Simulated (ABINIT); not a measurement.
# ZrS2 (P-3m1) in ABINIT: further runs

Runs on ZrS2. Level: PBE. Tasks: single point.

Program: ABINIT 10.8.3 (patched build). These are calculated values, not measurements. Logs are shortened: lines on timing, memory, paths and dates and some standing lists are left out, and cuts for length are marked. The log counts tension as positive stress, the text compression.

## Step 1: The cell of the first run

Symmetry: P-3m1, No. 164, trigonal system. Conventional cell: a = 3.691 Å, b = 3.691 Å, c = 6.041 Å, α = 90.00°, β = 90.00°, γ = 120.00°. Around Zr (site symmetry -3m) lie 6 S at 2.57 Å. S (site symmetry 3m) has 3 Zr at 2.57 Å as nearest neighbours.

The cell is a database's computed one.

## Step 2: Single point, PBE, 23.76 Å³/atom (shear strain of 0 %)

run.abi

```
pp_dirpath "./"
pseudos "Zr.GGA_PBE-JTH.xml, S.GGA_PBE-JTH.xml"

acell 3*1.0
rprim
     6.9757020403     0.0000000000     0.0000000000
    -3.4878510202     6.0411351761     0.0000000000
     0.0000000000     0.0000000000    11.4159810467
ntypat 2
znucl 40 16
natom 3
typat 1 2 2
xred
     0.0000000000     0.0000000000     0.0000000000
     0.3333333333     0.6666666667     0.2379099700
     0.6666666667     0.3333333333     0.7620900300

ecut 20.0
pawecutdg 40.0
pawxcdev 0

kptopt 1
ngkpt 8 8 5
nshiftk 1
shiftk 0.0 0.0 0.0

ixc 11

nband 16
occopt 3
tsmear 0.05 eV

nstep 100
tolvrs 1.0e-9

iomode 3
prtwf 0
prtden 0
prteig 0
prtebands 0
```

Potentials or basis: JTH PAW PBE v2.0.

On the command line:

```console
$ abinit run.abi > log 2>&1
```

run.abo:

```text
.Version 10.8.3 of ABINIT
 Symmetries : space group P-3 m 1 (#164); Bravais hP (primitive hexag.)
================================================================================
 Values of the parameters that define the memory need of the present run
     intxc =       0    ionmov =       0      iscf =      17    lmnmax =      18
     lnmax =       6     mgfft =      48  mpssoang =       3    mqgrid =    3251
     natom =       3  nloc_mem =       2    nspden =       1   nspinor =       1
    nsppol =       1      nsym =      12    n1xccc =       1    ntypat =       2
    occopt =       3   xclevel =       2
       mpw =        2071          nfft =       43200          nkpt =          40
 PAW method is used; the additional fine FFT grid is defined by:
   mgfftf=        72    nfftf =    115200
================================================================================
================================================================================

--------------------------------------------------------------------------------
------------- Echo of variables that govern the present computation ------------
--------------------------------------------------------------------------------
 -outvars: echo values of preprocessed input variables --------
            acell      1.0000000000E+00  1.0000000000E+00  1.0000000000E+00 Bohr
              amu      9.12240000E+01  3.20660000E+01
             ecut      2.00000000E+01 Hartree
              ixc          11
         kptrlatt        8    0    0      0    8    0      0    0    5
          kptrlen      5.58056163E+01
            natom           3
            nband          16
            ngfft          30      30      48
          ngfftdg          40      40      72
             nkpt          40
            nstep         100
             nsym          12
           ntypat           2
           occopt           3
        pawecutdg      4.00000000E+01 Hartree
         pawxcdev           0
           prtden           0
        prtebands           0
           prteig           0
            prtwf           0
            rprim      6.9757020403E+00  0.0000000000E+00  0.0000000000E+00
                      -3.4878510202E+00  6.0411351761E+00  0.0000000000E+00
                       0.0000000000E+00  0.0000000000E+00  1.1415981047E+01
          spgroup         164
           tolvrs      1.00000000E-09
           tsmear      1.83746611E-03 Hartree
            typat      1  2  2
           useylm           1
           xangst      0.0000000000E+00  0.0000000000E+00  0.0000000000E+00
                      -1.7639701785E-11  2.1312207073E+00  1.4372324492E+00
                       1.8456912736E+00  1.0656103537E+00  4.6038445567E+00
            xcart      0.0000000000E+00  0.0000000000E+00  0.0000000000E+00
                      -3.3334205316E-11  4.0274234507E+00  2.7159757083E+00
                       3.4878510201E+00  2.0137117254E+00  8.7000053384E+00
             xred      0.0000000000E+00  0.0000000000E+00  0.0000000000E+00
                       3.3333333333E-01  6.6666666667E-01  2.3790997000E-01
                       6.6666666667E-01  3.3333333333E-01  7.6209003000E-01
            znucl       40.00000   16.00000

================================================================================

 chkinp: Checking input parameters for consistency.

================================================================================
== DATASET  1 ==================================================================

--- !DatasetInfo
iteration_state: {dtset: 1, }
dimensions: {natom: 3, nkpt: 40, mband: 16, nsppol: 1, nspinor: 1, nspden: 1, mpw: 2071, }
cutoff_energies: {ecut:  20.0, pawecutdg:  40.0, }
electrons: {nelect:   2.40000000E+01, charge:   0.00000000E+00, occopt:   3.00000000E+00, tsmear:   1.83746611E-03, }
meta: {optdriver: 0, ionmov: 0, optcell: 0, iscf: 17, paral_kgb: 0, }
...

 Exchange-correlation functional for the present dataset will be:
  GGA: Perdew-Burke-Ernzerhof functional - ixc=11
  J.P.Perdew, K.Burke, M.Ernzerhof, PRL 77, 3865 (1996)

 Real(R)+Recip(G) space primitive vectors, cartesian coordinates (Bohr,Bohr^-1):
 R(1)=  6.9757020  0.0000000  0.0000000  G(1)=  0.1433547  0.0827659  0.0000000
 R(2)= -3.4878510  6.0411352  0.0000000  G(2)=  0.0000000  0.1655318  0.0000000
 R(3)=  0.0000000  0.0000000 11.4159810  G(3)=  0.0000000  0.0000000  0.0875965
 Unit cell volume ucvol=  4.8108267E+02 bohr^3
 Angles (23,13,12)=  9.00000000E+01  9.00000000E+01  1.20000000E+02 degrees

 Coarse grid specifications (used for wave-functions):

 getcut: wavevector=  0.0000  0.0000  0.0000  ngfft=  30  30  48
         ecut(hartree)=     20.000   => boxcut(ratio)=   2.08856
[... 60 lines left out ...]
- [ -3.4878510,   6.0411352,   0.0000000, ]
- [  0.0000000,   0.0000000,  11.4159810, ]
lattice_lengths: [   6.97570,    6.97570,   11.41598, ]
lattice_angles: [ 90.000,  90.000, 120.000, ] # degrees, (23, 13, 12)
lattice_volume:   4.8108267E+02
convergence: {deltae: -1.053E-10, res2:  3.843E-10, residm:  9.645E-05, diffor: null, }
etotal    :  -6.83295785E+01
entropy   :   0.00000000E+00
fermie    :   2.10303227E-01
cartesian_stress_tensor: # hartree/bohr^3
- [  1.04298573E-07,   1.89415275E-14,   0.00000000E+00, ]
- [  1.89415275E-14,   1.04298596E-07,   0.00000000E+00, ]
- [  0.00000000E+00,   0.00000000E+00,  -3.49788825E-05, ]
pressure_GPa:   3.4099E-01
xred      :
- [  0.0000E+00,   0.0000E+00,   0.0000E+00, Zr]
- [  3.3333E-01,   6.6667E-01,   2.3791E-01,  S]
- [  6.6667E-01,   3.3333E-01,   7.6209E-01,  S]
cartesian_forces: # hartree/bohr
- [ -0.00000000E+00,   5.94291226E-29,  -0.00000000E+00, ]
- [ -0.00000000E+00,   3.26860174E-28,   6.15144952E-04, ]
- [ -0.00000000E+00,  -3.86289297E-28,  -6.15144952E-04, ]
force_length_stats: {min:   5.94291226E-29, max:   6.15144952E-04, mean:   4.10096634E-04, }
...

 Integrated electronic density in atomic spheres:
 ------------------------------------------------
 Atom  Sphere_radius  Integrated_density
    1        2.22030          8.91107674
    2        1.90380          3.59516510
    3        1.90380          3.59516510

================================================================================

 ----iterations are completed or convergence reached----

 Mean square residual over all n,k,spin=   41.904E-08; max=  96.450E-06
 reduced coordinates (array xred) for    3 atoms
       0.000000000000      0.000000000000      0.000000000000
       0.333333333333      0.666666666667      0.237909970000
       0.666666666667      0.333333333333      0.762090030000
 rms dE/dt=  3.3104E-03; max dE/dt=  7.0225E-03; dE/dt below (all hartree)
    1       0.000000000000      0.000000000000      0.000000000000
    2       0.000000000000     -0.000000000000     -0.007022483107
    3       0.000000000000      0.000000000000      0.007022483107

 cartesian coordinates (angstrom) at end:
    1      0.00000000000000     0.00000000000000     0.00000000000000
    2     -0.00000000001764     2.13122070733856     1.43723244924514
    3      1.84569127362720     1.06561035366928     4.60384455667074

 cartesian forces (hartree/bohr) at end:
    1     -0.00000000000000     0.00000000000000    -0.00000000000000
    2     -0.00000000000000     0.00000000000000     0.00061514495151
    3     -0.00000000000000    -0.00000000000000    -0.00061514495151
 frms,max,avg= 2.8998211E-04 6.1514495E-04   0.000E+00  0.000E+00  0.000E+00 h/b

 cartesian forces (eV/Angstrom) at end:
    1     -0.00000000000000     0.00000000000000    -0.00000000000000
    2     -0.00000000000000     0.00000000000000     0.03163202522572
    3     -0.00000000000000    -0.00000000000000    -0.03163202522572
 frms,max,avg= 1.4911480E-02 3.1632025E-02   0.000E+00  0.000E+00  0.000E+00 e/A
 length scales=  1.000000000000  1.000000000000  1.000000000000 bohr
              =  0.529177210544  0.529177210544  0.529177210544 angstroms
 Fermi (or HOMO) energy (hartree) =   0.21030   Average Vxc (hartree)=  -0.34760
 Eigenvalues (hartree) for nkpt=  40  k points:
 kpt#   1, nband= 16, wtk=  0.00313, kpt=  0.0000  0.0000  0.0000 (reduced coord)
  -1.60964   -0.80311   -0.79770   -0.79770   -0.27096   -0.21968    0.03687    0.08950
   0.08950    0.18783    0.18783    0.18938    0.24966    0.24966    0.28046    0.37471
      occupation numbers for kpt#   1
   2.00000    2.00000    2.00000    2.00000    2.00000    2.00000    2.00000    2.00000
   2.00000    1.99999    1.99999    1.99998    0.00000    0.00000    0.00000    0.00000
 prteigrs : prtvol=0 or 1, do not print more k-points.

--- !EnergyTerms
iteration_state     : {dtset: 1, }
comment             : Components of total free energy in Hartree
kinetic             :  2.09642043668556E+01
hartree             :  1.84083845762494E+01
xc                  : -1.41637450054312E+01
Ewald energy        : -4.66085508620856E+01
psp_core            :  1.10097015115221E+00
local_psp           : -6.31295961869643E+01
PAW spherical_terms :  1.50987493285215E+01
internal            : -6.83295836317025E+01
'-kT*entropy'       : -6.04338744461507E-08
total_energy        : -6.83295836921364E+01
total_energy_eV     : -1.85934269387381E+03
...

--- !EnergyTermsDC
iteration_state     : {dtset: 1, }
comment             : '"Double-counting" decomposition of free energy'
band_energy         : -7.66884276490317E+00
Ewald energy        : -4.66085508620856E+01
psp_core            :  1.10097015115221E+00
xc_dc               : -1.73112430950588E+01
PAW spherical_terms :  2.15808817279841E+00
internal            : -6.83295783980970E+01
'-kT*entropy'       : -6.04338744461507E-08
total_energy_dc     : -6.83295784585308E+01
total_energy_dc_eV  : -1.85934255146015E+03
...

--- !EnergyTermsWithPAWCore
iteration_state     : {dtset: 1, }
comment             : 'Components of total free energy, including PAW core contributions'
Total energy        : -4.39736350612688E+03
Total energy DC     : -4.39736350089327E+03
Total energy (eV)   : -1.19658356829200E+05
Total energy DC (eV): -1.19658356686786E+05
...

 Cartesian components of stress tensor (hartree/bohr^3)
  sigma(1 1)=  1.04298573E-07  sigma(3 2)=  0.00000000E+00
  sigma(2 2)=  1.04298596E-07  sigma(3 1)=  0.00000000E+00
  sigma(3 3)= -3.49788825E-05  sigma(2 1)=  1.89415275E-14

-Cartesian components of stress tensor (GPa)         [Pressure=  3.4099E-01 GPa]
- sigma(1 1)=  3.06856997E-03  sigma(3 2)=  0.00000000E+00
- sigma(2 2)=  3.06857065E-03  sigma(3 1)=  0.00000000E+00
- sigma(3 3)= -1.02911425E+00  sigma(2 1)=  5.57278980E-10

== END DATASET(S) ==============================================================
================================================================================

 -outvars: echo values of variables after computation  --------
            acell      1.0000000000E+00  1.0000000000E+00  1.0000000000E+00 Bohr
           etotal     -6.8329578459E+01
            fcart     -0.0000000000E+00  5.9429122611E-29 -0.0000000000E+00
                      -0.0000000000E+00  3.2686017436E-28  6.1514495151E-04
                      -0.0000000000E+00 -3.8628929697E-28 -6.1514495151E-04
            rprim      6.9757020403E+00  0.0000000000E+00  0.0000000000E+00
                      -3.4878510202E+00  6.0411351761E+00  0.0000000000E+00
                       0.0000000000E+00  0.0000000000E+00  1.1415981047E+01
           strten      1.0429857318E-07  1.0429859648E-07 -3.4978882505E-05
                       0.0000000000E+00  0.0000000000E+00  1.8941527535E-14
           xangst      0.0000000000E+00  0.0000000000E+00  0.0000000000E+00
                      -1.7639701785E-11  2.1312207073E+00  1.4372324492E+00
                       1.8456912736E+00  1.0656103537E+00  4.6038445567E+00
             xred      0.0000000000E+00  0.0000000000E+00  0.0000000000E+00
                       3.3333333333E-01  6.6666666667E-01  2.3790997000E-01
                       6.6666666667E-01  3.3333333333E-01  7.6209003000E-01
 Calculation completed.
```

Run time: 40 s. Hardware: 1 thread of Intel Xeon Platinum 8488C (Sapphire Rapids), shared host; peak memory 0.15 GiB.

Results:

- Free energy: -1859.3426 eV
- Pressure: 0.3 GPa
- Largest force: 0.032 eV/Å
- Band gap on the k mesh: 1.05 eV, indirect (least direct gap 1.64 eV)
- Valence electrons inside the program's atomic spheres: Zr 8.91; S 3.60

Caveat: an odd mesh through Γ misses points on the zone boundary, where band edges often lie; this functional lacks dispersion, which binds the layers, so the pressure and a relaxed spacing across them are unreliable.

## Step 3: Single point, PBE, 23.75 Å³/atom (shear strain of -4 %)

run.abi: that of step 2 with these lines changed.

```diff
@@ -5,4 +5,4 @@
 rprim
-     6.9757020403     0.0000000000     0.0000000000
-    -3.4878510202     6.0411351761     0.0000000000
+     6.9757020403    -0.1395140408     0.0000000000
+    -3.6086737238     6.1108921966     0.0000000000
      0.0000000000     0.0000000000    11.4159810467
@@ -16,2 +16,5 @@
      0.6666666667     0.3333333333     0.7620900300
+chkprim 0
+chksymtnons 0
+tolsym 1.0e-6
```

Potentials or basis: JTH PAW PBE v2.0.

On the command line:

```console
$ abinit run.abi > log 2>&1
```

It took 2.4 min on 1 thread of Intel Xeon Platinum 8488C (Sapphire Rapids), shared host; peak memory 0.29 GiB.

Results (log left out):

```yaml
Free_energy: -1859.3225 eV
Pressure: 0.5 GPa
Largest_force: 0.140 eV/Å
Band_gap_on_the_k_mesh: 1.01 eV, indirect (least direct gap 1.46 eV)
Valence_electrons_inside_the_program's_atomic_spheres: Zr 8.91; S 3.60
```

Caveat: an odd mesh through Γ misses points on the zone boundary, where band edges often lie.
